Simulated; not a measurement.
Input and command of a plane-wave DFT calculation:

```yaml
crystal:
  lattice:
    - [2.312547475, -4.002622895, 0.0]
    - [2.312547475, 4.002622895, 0.0]
    - [0.0, 0.0, 7.6162979]
  atoms:
    - { symbol: In, position: [0.33188154, 0.66811846, 0.48814893] }
    - { symbol: In, position: [0.66811846, 0.33188154, 0.98814893] }
    - { symbol: Sb, position: [0.33449833, 0.66550167, 0.86185107] }
    - { symbol: Sb, position: [0.66550167, 0.33449833, 0.36185107] }
basis:
  ecutwfc: 420
kpoints:
  mp_grid: { grid: [10, 10, 6] }
hamiltonian:
  xc: pbe
scf:
  occupations: { method: gaussian, width: 0.1 }
  mixing: { ndim: 5, algorithm: broyden }
  max_iter: 120
  lower_state_search: "off"
  initial_density: { chi_scale: 0, normalization: atom }
output:
  forces: true
  stress: true
  eigenvalues: true
```

```bash
dft run input.yaml --threads 1 --pin off --max-ram 2560MiB --backend cpu --events-out ev --progress --plain --runs-dir out
```

Processor: Intel(R) Xeon(R) Processor @ 2.70GHz, 1 thread, on a host shared with other jobs.

**Question.** How long does it run, and how much memory does it take?

**Answer.** About 45 s on 1 thread of Intel(R) Xeon(R) Processor @ 2.70GHz, on a shared host, peak memory 0.67 GiB. It solves 34 bands at 124 k points (the mesh reduced by the symmetry that the task leaves, which can be less than the crystal's) with about 2779 plane waves, in 9 SCF iterations.
